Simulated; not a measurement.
The cell is the one relaxed in the Materials Project (mp-30496), not relaxed further here; entries there can be hypothetical.

An input for SrCd: DFT, r2SCAN, all-electron LAPW, non-relativistic.

```yaml
crystal:
  lattice:
    - [4.03562997, 0.0, 0.0]
    - [0.0, 4.03562997, 0.0]
    - [0.0, 0.0, 4.03562997]
  atoms:
    - { symbol: Sr, position: [0.5, 0.5, 0.5] }
    - { symbol: Cd, position: [0.0, 0.0, 0.0] }
kpoints:
  mp_grid: { grid: [9, 9, 9] }
  band_path:
    path:
      - [0.0, 0.0, 0.0]
      - [0.0, 0.5, 0.0]
      - [0.5, 0.5, 0.0]
      - [0.0, 0.0, 0.0]
      - [0.5, 0.5, 0.5]
      - [0.0, 0.5, 0.0]
      - [0.5, 0.5, 0.5]
      - [0.5, 0.5, 0.0]
    npoints: 5
scf:
  occupations: { method: fermi_dirac, width: 0.05 }
hamiltonian:
  xc: r2scan
  pseudopotentials:
    kind: all_electron
    lapw: { basis_error: 0.0005 }
    relativity: none
output:
  forces: true
  stress: true
  eigenvalues: true
```

Set-up and iterations as logged by the program (the results part is left out, to be predicted):

```
LAPW: plane waves up to 6.177 Å⁻¹, error target 5.0e-4 eV per atom; Sr in spheres of 1.664 Å, 26 of its electrons in bands, Dirac shells []; Cd in spheres of 1.831 Å, 20 of its electrons in bands, Dirac shells []
Engine: dft
Pseudopotentials: kind: all_electron
Pseudopotential: Sr, LAPW, valence charge 26, Schrödinger's equation, point nucleus
Pseudopotential: Cd, LAPW, valence charge 20, Schrödinger's equation, point nucleus
Functional definition: r2SCAN
  parameter k0 = 0.174
  parameter k1 = 0.065
  parameter a1 = 4.9479
  exchange = r2scan_x(k0 = k0, k1 = k1, a1 = a1)
  correlation = r2scan_c
Crystal: 2 atoms, lattice volume = 65.726 Å³
Basis set: ecut = 145.35811388905813 eV, 251 PW (Γ), exchange–correlation at level 3
Bands: 28, of which v1, the nominal top of the filled ones, is band 23 counted from 1 (22 counted from 0)
Symmetry: 48 space group operations
Space group: Pm-3m (ITA 221), of the structure as read, at distance tolerance 4.0e-5 Å
k-points: 35 of 729
Non-local potential: Sr, projectors of the file, none
Non-local potential: Cd, projectors of the file, none
Initial density: superposition of atomic densities (chi_scale 0.1, normalization cell, long waves kept (reshape's long-wave potential 0.00 eV rms))
Initial wavefunctions: plane waves of lowest kinetic energy (no species holds an atomic orbital)
Functional: x = r2scan, c = r2scan; τ floored in thin density (d = 2e-4 eV/Å³)
iter 1 solved again at ethr=3.69e-5 eV; its pass at ethr=1.00e-1 eV (dr2=1.70e-2 eV) is discarded
SCF iter   1: F=—  HF=-234046.429105 eV  |F-HF|=—  |Δ(HF+E_count)|=         —  Δρ=5.38e-3  dr2=1.70e-2  dr2_τ=6.06e-2  ethr=3.69e-5  ⟨swp⟩=3.3  Hψ=6395  notcnv=0
SCF iter   2: F=—  HF=-234046.447965 eV  |F-HF|=—  |Δ(HF+E_count)|=   1.89e-2  Δρ=4.01e-3  dr2=1.76e-2  dr2_τ=1.22e-1  ethr=3.69e-5  ⟨swp⟩=3.0  Hψ=3491  notcnv=0
SCF iter   3: F=—  HF=-234046.461718 eV  |F-HF|=—  |Δ(HF+E_count)|=   1.38e-2  Δρ=3.43e-3  dr2=1.33e-2  dr2_τ=5.18e-3  ethr=3.69e-5  ⟨swp⟩=2.0  Hψ=3076  notcnv=0
SCF iter   4: F=—  HF=-234046.483127 eV  |F-HF|=—  |Δ(HF+E_count)|=         —  Δρ=1.93e-3  dr2=6.13e-3  dr2_τ=9.70e-4  ethr=2.88e-5  ⟨swp⟩=2.9  Hψ=3273  notcnv=0
the basis was enlarged: its passes take 1.5 MiB over the memory plan, 1 of 1 planned eigensolver slots
SCF iter   5: F=—  HF=-234046.484577 eV  |F-HF|=—  |Δ(HF+E_count)|=   1.45e-3  Δρ=6.06e-4  dr2=8.52e-4  dr2_τ=1.17e-3  ethr=1.33e-5  ⟨swp⟩=3.0  Hψ=3167  notcnv=0
SCF iter   6: F=—  HF=-234046.484465 eV  |F-HF|=—  |Δ(HF+E_count)|=   1.13e-4  Δρ=2.48e-4  dr2=8.79e-5  dr2_τ=4.10e-4  ethr=1.85e-6  ⟨swp⟩=3.0  Hψ=3127  notcnv=0
SCF iter   7: F=—  HF=-234046.484464 eV  |F-HF|=—  |Δ(HF+E_count)|=   4.42e-8  Δρ=1.56e-4  dr2=3.58e-5  dr2_τ=7.07e-5  ethr=1.91e-7  ⟨swp⟩=2.0  Hψ=3051  notcnv=0
SCF iter   8: F=—  HF=-234046.484515 eV  |F-HF|=—  |Δ(HF+E_count)|=   5.06e-5  Δρ=5.13e-5  dr2=4.64e-6  dr2_τ=1.61e-6  ethr=7.78e-8  ⟨swp⟩=3.0  Hψ=3127  notcnv=0
iter 9 solved again at ethr=2.32e-10 eV; its pass at ethr=1.01e-8 eV (dr2=1.07e-7 eV) is discarded
SCF iter   9: F=—  HF=-234046.484513 eV  |F-HF|=—  |Δ(HF+E_count)|=   1.58e-6  Δρ=1.03e-5  dr2=1.06e-7  dr2_τ=1.02e-8  ethr=2.32e-10  ⟨swp⟩=2.0  Hψ=5128  notcnv=0
SCF iter  10: F=-234046.484514 eV  HF=-234046.484514 eV  |F-HF|=1.63e-8  |Δ(HF+E_count)|=   6.63e-8  Δρ=3.72e-6  dr2=8.59e-9  dr2_τ=6.43e-10  ethr=2.32e-10  ⟨swp⟩=3.0  Hψ=3127  notcnv=0
```

Question: What pressure will this run report?

Answer: 1.43 GPa (positive in compression).

Question: Is there a band gap?

Answer: none: bands cross the Fermi level, a metal.

Time and hardware: the run behind this (2 atoms in its input) took 8.7 s of wall time on one thread (processor not recorded). The program was a development build.
